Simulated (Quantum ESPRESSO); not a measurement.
# SrNbO3 in Quantum ESPRESSO: convergence with SCF threshold

Input of the first run (SCF threshold 0.001 Ry); the others differ in this setting and in those tied to it:

The input pw.in:

```
&CONTROL
  calculation = 'scf'
  prefix = 'pwscf'
  outdir = './tmp'
  pseudo_dir = './pseudo'
  tprnfor = .true.
  tstress = .true.
  disk_io = 'nowf'
/
&SYSTEM
  ibrav = 0
  nat = 5
  ntyp = 3
  ecutwfc = 92
  nbnd = 29
  occupations = 'smearing'
  smearing = 'mv'
  degauss = 0.00367493
/
&ELECTRONS
  conv_thr = 0.001
  electron_maxstep = 120
  mixing_beta = 0.5
/
ATOMIC_SPECIES
Nb    92.9064 Nb.upf
Sr    87.6200 Sr.upf
O     15.9990 O.upf
CELL_PARAMETERS angstrom
   4.0696897567    0.0000000000    0.0000000000
   0.0000000000    4.0696897567    0.0000000000
   0.0000000000    0.0000000000    4.0696897567
ATOMIC_POSITIONS crystal
Nb     0.0000000000    0.0000000000    0.0000000000
Sr     0.5000000000    0.5000000000    0.5000000000
O      0.5000000000    0.0000000000    0.0000000000
O      0.0000000000    0.0000000000    0.5000000000
O      0.0000000000    0.5000000000    0.0000000000
K_POINTS automatic
7 7 7 0 0 0
```

Potentials or basis: PseudoDojo 0.4 SR PBE stringent.

Run with:

```console
$ OMP_NUM_THREADS=1 pw.x -in pw.in > pw.out
```

The cell comes from a database or a generator and needn't be the stable form of this composition.

Hardware: 1 thread of Arm Neoverse V1, with other jobs on the host.

```tsv
SCF threshold	energy less the tightest run, at zero smearing (meV/atom)	pressure (GPa)	SCF cycles	CPU time (s)	peak memory (GiB)
0.001 Ry	1.36	-1.37	6	39	0.15
0.0001 Ry	0.00	-1.34	8	48	0.15
1e-05 Ry	0.00	-1.34	8	48	0.15
1e-06 Ry	0.00	-1.34	8	48	0.15
1e-07 Ry	0.00	-1.31	10	61	0.15
1e-08 Ry	0.00	-1.29	11	66	0.15
1e-10 Ry	0.00	-1.29	12	71	0.15
1e-12 Ry	0.00	-1.29	15	86	0.15
```

Against the tightest run, the energy stays within 1 meV/atom from 0.0001 Ry on; the pressure stays within 0.1 GPa from 0.001 Ry on. The tightest run that finished is the yardstick and may itself not be fully converged.

Caveat, for the tightest run too: an odd number of electrons without spin polarisation forces a metal; a magnetic or distorted state may lie lower.

The version of Quantum ESPRESSO was 7.5.
